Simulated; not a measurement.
Gradients around a point defect in PbF2 with an F vacancy

Defect: an F vacancy, cell charge +1, 23 atoms; a supercell of PbF2 (space group Pnma) built from a Materials Project structure (computed, not necessarily an observed phase), with all atoms left at the host's positions.

Space group Cm (No. 8); a = 12.8162, b = 7.7593, c = 9.9899 Å, β = 129.90°.

| site | Wyckoff | site symmetry | x | y | z |
| --- | --- | --- | --- | --- | --- |
| Pb1 | 2a | m | 0.0504 | 0.5000 | 0.1059 |
| Pb2 | 2a | m | 0.5504 | 0.5000 | 0.1059 |
| Pb3 | 4b | 1 | 0.6996 | 0.2500 | 0.8941 |
| Pb5 | 2a | m | 0.4445 | 0.0000 | 0.3941 |
| Pb6 | 2a | m | 0.4445 | 0.5000 | 0.3941 |
| Pb7 | 4b | 1 | 0.8055 | 0.2500 | 0.6059 |
| F9 | 2a | m | 0.8112 | 0.5000 | 0.8465 |
| F10 | 4b | 1 | 0.4388 | 0.2500 | 0.1535 |
| F12 | 2a | m | 0.9647 | 0.5000 | 0.6535 |
| F13 | 2a | m | 0.4647 | 0.5000 | 0.6535 |
| F14 | 4b | 1 | 0.7853 | 0.2500 | 0.3465 |
| F16 | 4b | 1 | 0.5872 | 0.2500 | 0.5651 |
| F18 | 2a | m | 0.6628 | 0.0000 | 0.4349 |
| F19 | 2a | m | 0.6628 | 0.5000 | 0.4349 |
| F20 | 4b | 1 | 0.0220 | 0.2500 | 0.9349 |
| F22 | 2a | m | 0.2280 | 0.0000 | 0.0651 |
| F23 | 2a | m | 0.2280 | 0.5000 | 0.0651 |

One atom of each set is listed; the run and its k-mesh use a cell of 23 atoms with edges of 8.59, 9.99, 7.49 Å.

The vacancy sits at fractional position (0.3112, 0.5000, 0.8465).

All values are calculated (DFT, PBE, plane waves and PAW, scalar-relativistic, 420 eV cutoff, Γ-centred 3×3×3 k-points, Fermi–Dirac smearing 0.01 eV, cell charge +1), not measured.

V_zz is the principal component of the electric field gradient with the largest magnitude, and η = (V_xx − V_yy)/V_zz.

The last gradient column comes from a run on the pure host: its own cell of 12 atoms at the same lattice, PBE, 4×7×4 k-points, atoms as given. Small differences can come from the two k-meshes. Its pressure is 4 GPa.

Question: What gradients do the nuclei at and around the defect feel?

Answer: The run is not spin-polarised.

```json
{"site": "Pb2", "atoms alike": "1", "distance (Å)": "2.43", "to the next image (Å)": "6.64", "V_zz (10²¹ V/m²)": "21.7", "η": "0.05", "V_zz (η) in the pure host": "-3.65 (0.60)"}
{"site": "Pb3", "atoms alike": "2", "distance (Å)": "2.63", "to the next image (Å)": "5.07", "V_zz (10²¹ V/m²)": "12.21", "η": "0.46", "V_zz (η) in the pure host": "-3.65 (0.60)"}
{"site": "F20", "atoms alike": "2", "distance (Å)": "2.96", "to the next image (Å)": "4.74", "V_zz (10²¹ V/m²)": "-1.70", "η": "0.86", "V_zz (η) in the pure host": "-2.03 (0.40)"}
{"site": "F23", "atoms alike": "1", "distance (Å)": "2.98", "to the next image (Å)": "5.78", "V_zz (10²¹ V/m²)": "-2.45", "η": "0.61", "V_zz (η) in the pure host": "-2.03 (0.40)"}
{"site": "Pb7", "atoms alike": "2", "distance (Å)": "3.05", "to the next image (Å)": "5.62", "V_zz (10²¹ V/m²)": "-4.32", "η": "0.22", "V_zz (η) in the pure host": "-3.65 (0.60)"}
{"site": "F10", "atoms alike": "2", "distance (Å)": "3.07", "to the next image (Å)": "5.66", "V_zz (10²¹ V/m²)": "-1.59", "η": "0.55", "V_zz (η) in the pure host": "1.20 (0.84)"}
{"site": "F16", "atoms alike": "2", "distance (Å)": "3.09", "to the next image (Å)": "5.94", "V_zz (10²¹ V/m²)": "-2.19", "η": "0.58", "V_zz (η) in the pure host": "-2.03 (0.40)"}
{"site": "F18", "atoms alike": "1", "distance (Å)": "3.24", "to the next image (Å)": "5.99", "V_zz (10²¹ V/m²)": "-1.91", "η": "0.57", "V_zz (η) in the pure host": "-2.03 (0.40)"}
{"site": "F13", "atoms alike": "1", "distance (Å)": "3.53", "to the next image (Å)": "5.24", "V_zz (10²¹ V/m²)": "0.92", "η": "0.79", "V_zz (η) in the pure host": "1.20 (0.84)"}
{"site": "F12", "atoms alike": "1", "distance (Å)": "3.53", "to the next image (Å)": "5.24", "V_zz (10²¹ V/m²)": "-1.06", "η": "0.79", "V_zz (η) in the pure host": "1.20 (0.84)"}
{"site": "F9", "atoms alike": "1", "distance (Å)": "3.88", "to the next image (Å)": "3.88", "V_zz (10²¹ V/m²)": "-1.22", "η": "0.81", "V_zz (η) in the pure host": "1.20 (0.84)"}
{"site": "Pb5", "atoms alike": "1", "distance (Å)": "3.91", "to the next image (Å)": "5.99", "V_zz (10²¹ V/m²)": "-2.67", "η": "0.74", "V_zz (η) in the pure host": "-3.65 (0.60)"}
{"site": "Pb1", "atoms alike": "1", "distance (Å)": "4.58", "to the next image (Å)": "4.58", "V_zz (10²¹ V/m²)": "-4.06", "η": "0.34", "V_zz (η) in the pure host": "-3.65 (0.60)"}
{"site": "F14", "atoms alike": "2", "distance (Å)": "5.17", "to the next image (Å)": "5.17", "V_zz (10²¹ V/m²)": "1.49", "η": "0.94", "V_zz (η) in the pure host": "1.20 (0.84)"}
```

The nearest sites are listed, then the nearest (where missing) and the farthest of each element: 14 of 17 sites, with |V_zz| up to 3.59 on the others.

Against the pure host, among the host's own atoms, the gradient tensor moves most on Pb2 at 2.43 Å, by 23.4 along its most changed direction (V_zz from -3.65 to 21.7); on F14, the farthest listed (5.17 Å), it moves by 0.81. On Pb3, F10, F12 and F9 the largest value lies along another axis than in the host, so the two V_zz can't be compared directly.

The defect repeats with the cell of 23 atoms, so it feels its images. F9, Pb1 and F14 lie about as near to a second image as to the first, so V_zz and η there (zeros too) aren't those beside a lone defect. A uniform background compensates the cell's charge. Spin–orbit coupling is left out, which by the program's warning shifts gradients at and beside Pb by some per cent, and by up to a factor of two. The neighbours have not yet relaxed around the defect (largest force 0.98 eV/Å), and relaxing can change the values around it severalfold. Where η is near 1 the sign of V_zz means little.

Run times: of two timed runs behind this (inputs of 12 to 23 atoms), the shorter took 44 s of wall time and the longer 71 s, on one thread of Arm Neoverse V1 or Intel Xeon Platinum 8488C (Sapphire Rapids). Launch command: `dft run input.yaml --threads 1 --pin off --max-ram 3072MiB --backend cpu --events-out ev --progress --plain --runs-dir out`. The machines were shared with other jobs. The program was a development build.
